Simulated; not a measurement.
HfS2 under changes of volume

One of the cells (23.157 Å³/atom); the others are scaled copies at fixed shape and fractional positions:

```
Hf S
1.0
     3.63966    0.00000    0.00000
    -1.81983    3.15204    0.00000
     0.00000    0.00000    6.05556
Hf S
1 2
Direct
  0.00000 0.00000 0.00000
  0.33333 0.66667 0.23605
  0.66667 0.33333 0.76395
```

The cell is a database's computed one.

| Item | Value |
| --- | --- |
| Program | unnamed code |
| Functional | r2SCAN |
| Potentials or basis | built-in PAW |
| Cutoff | 500 eV (not typed: the program's choice for these potentials) |
| k mesh | 8 × 8 × 5 |
| Occupations | fermi-dirac, width 0.05 eV |
| Spin | no spin polarisation |

```tsv
volume (Å³/atom)	energy over the lowest point (meV/atom)	pressure (GPa)	gap on the mesh (eV)	largest force (eV/Å)
21.768	35.15	7.7	1.44	0.919
22.231	?	?	?	?
22.694	5.06	2.8	1.50	0.334
23.157	0.00	0.7	1.52	0.071
23.620	0.77	-1.2	1.55	0.173
24.084	6.81	-2.9	1.56	0.401
24.547	17.63	-4.5	1.58	0.613
```

Problem. What does the run at 22.231 Å³/atom give?

Solution. Energy over the lowest point 16.55 meV/atom; pressure 5.2 GPa; gap on the mesh 1.47 eV; largest force 0.616 eV/Å.

Worked out: A Birch-Murnaghan fit of order 3 (a polynomial in V^(-2/3)) to the other rows has its minimum at 23.32 Å³/atom with B0 = V·E''(V) = 98 GPa and B' = 4.0 at fixed shape and positions, which overstates the stiffness. It gives 16.55 meV/atom at 22.231 Å³/atom, against the run's 16.55, and -dE/dV = 5.2 GPa, against 5.2. A parabola through the other rows of the gap, of slope 1.41 eV per unit of ln V there, gives 1.47 eV, against the run's 1.47.

Energies are extrapolated to zero smearing.

Caveats: odd divisions of the mesh miss points on the zone boundary, where band edges often lie, so the gap on the mesh can be too wide; spin-orbit coupling is left out, which moves the levels of the heavy elements; the PAW data sets come from PBE, with cores solved anew for the run's functional, which leaves a small shift of forces and pressure.

A mesh can miss the band edges.

Timing: 7 timed runs behind this (r2SCAN single point; inputs of 3 atoms) took 5.3 to 6.8 s of wall time each (median 5.5 s), on 2 threads of Intel Xeon at 2.7 GHz. Launch command: `dft run input.yaml --threads 2 --pin off --max-ram 5632MiB --backend cpu --events-out ev --progress --plain --runs-dir out`. The hosts were shared with other jobs. The program was a development build.
